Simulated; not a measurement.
# K on a Zn site in ZnSe

All numbers are calculated (PBE, collinear spin where a state has unpaired electrons to hold, no spin-orbit coupling; PAW set soft_2, 420 eV, k-mesh 2×2×2 shifted by half a step), not measured.

The relaxed host crystal (Kohn–Sham gap 1.15 eV over the whole zone):

```
Zn Se
1.0
     0.00000    2.86588    2.86588
     2.86588    0.00000    2.86588
     2.86588    2.86588    0.00000
Zn Se
1 1
Direct
  0.00000 0.00000 0.00000
  0.75000 0.75000 0.75000
```

Supercell of 32 atoms, rows of the matrix [[1,-3,1],[1,1,-3],[1,1,1]] times the cell vectors; K on a Zn site at (0.000, 0.000, 0.000) in fractions of the cell above. Atoms are relaxed at the host's cell; charged cells sit in a uniform background.

**Question.** How does the lattice relax around the defect, and where do the electrons go?

**Answer.** Distances from the K atom (Å), by shell of the perfect crystal:

```
shell  perfect crystal  charge 0  charge -1
 4 Se             2.48      2.94       2.91
```

```json
{"charge": "0", "moment of the cell (μB)": "1.00", "moment on K (μB)": "0.02", "gap of the cell on the mesh (eV)": "0.00", "carriers": "in a band of the host or near its edge"}
{"charge": "-1", "moment of the cell (μB)": "0.00", "moment on K (μB)": "0.00", "gap of the cell on the mesh (eV)": "2.65", "carriers": "none in the bands"}
```

On this mesh the host's own supercell has a gap of 2.97 eV.

At charge 0 a carrier lies in a band of the host or at its edge (levels aligned by the semicore states), so it isn't shown to be bound to the defect (semilocal functionals spread carriers too far and can miss a bound one), and no level is taken from that state.

No formation energy is given for the neutral state, since the neutral cell holds a carrier in a band.

No transition between neighbouring charges can be given. Lowest charge for a Fermi level at mid gap: -1, at the conduction band bottom: -1 (among the charges 0, -1). With the Fermi level at the valence band top the state -1 costs 1.96 eV, and 1.38 eV with the Fermi level at mid gap, which lies 0.58 eV above the valence band top; atoms are taken from and to the elements' standard states.

Caveats: semilocal functionals make gaps too small, which shifts levels too; small supercell, so energies and levels can be off by tenths of an eV; the atoms kept the symmetry of the start, so a distorted state could lie lower; the program doubts the potential alignment, as is usual in cells this small.

Run times: 6 of the runs behind this needed 1.2 s to 2.8 min of wall time each (median 12 s), on 8 threads of Arm Neoverse V1. Of these: PBE cell relaxation (2 atoms), 2.2 s; PBE phonon run, 9.1 s; PBE single point (32 atoms), 14 s; PBE relaxation (2 runs, 32 atoms), 51 s to 2.8 min each. Launch command: `dft run input.yaml --threads 8 --pin off --max-ram 16384MiB --backend cpu --events-out ev --progress --plain --runs-dir out`. The times give a sense of scale, and aren't a controlled comparison. The machines were shared with other jobs. The program was a development build.
